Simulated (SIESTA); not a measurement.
# SnS2 (Berndtite-2T) under changes of volume

One of the cells (22.432 Å³/atom); the others are scaled copies at fixed shape and fractional positions:

```
Sn S
1.0
     3.63900    0.00000    0.00000
    -1.81950    3.15147    0.00000
     0.00000    0.00000    5.86800
Sn S
1 2
Direct
  0.00000 0.00000 0.00000
  0.66667 0.33333 0.75000
  0.33333 0.66667 0.25000
```

* Program: SIESTA 5.4.2
* Functional: LDA
* Potentials or basis: PseudoDojo 0.4 standard (LDA files)
* Basis: DZP (energy shift 0.003 Ry; two zetas on semicore shells)
* Grid cutoff: 500 Ry
* Energy shift: 0.003 Ry
* k mesh: 8 × 8 × 5
* Occupations: fermi-dirac, width 0.05 eV
* Spin: no spin polarisation

```csv
volume (Å³/atom),energy over the lowest point (meV/atom),pressure (GPa),gap on the mesh (eV),largest force (eV/Å)
21.086,29.43,6.7,1.37,1.027
21.535,13.83,4.5,1.32,0.776
21.983,?,?,?,?
22.432,0.00,0.6,1.24,0.329
22.880,0.52,-1.0,1.20,0.133
23.329,5.27,-2.4,1.16,0.048
23.778,13.80,-3.7,1.12,0.214
```

**Question.** What does the run at 21.983 Å³/atom give?

**Answer.** Energy over the lowest point 4.23 meV/atom; pressure 2.4 GPa; gap on the mesh 1.28 eV; largest force 0.543 eV/Å.

Worked out: A Birch-Murnaghan fit of order 3 (a polynomial in V^(-2/3)) to the other rows has its minimum at 22.60 Å³/atom with B0 = V·E''(V) = 82 GPa and B' = 4.8 at fixed shape and positions, which overstates the stiffness. It gives 4.25 meV/atom at 21.983 Å³/atom, against the run's 4.23, and -dE/dV = 2.4 GPa, against 2.4. A straight line through the other rows of the gap, of slope -2.05 eV per unit of ln V, gives 1.28 eV, against the run's 1.28.

Energies are extrapolated to zero smearing.

Caveats: spin-orbit coupling is left out, which moves the levels of the heavy elements; an odd mesh through Γ misses points on the zone boundary, where band edges often lie; the basis of atomic orbitals isn't converged, which shifts pressures, moduli and gaps; forces of over 1 eV/Å show positions far from the minimum, so gaps and moduli don't describe the material at rest (some runs).

Timing: 7 timed runs behind this (LDA single point; inputs of 3 atoms) took 24 to 29 s of wall time each (median 26 s), on one thread of Intel Xeon 6975P-C (Granite Rapids). Launch command of the longest: `siesta < SnS2.fdf > SnS2.out 2>&1`. The hosts were shared, so the times are rough.
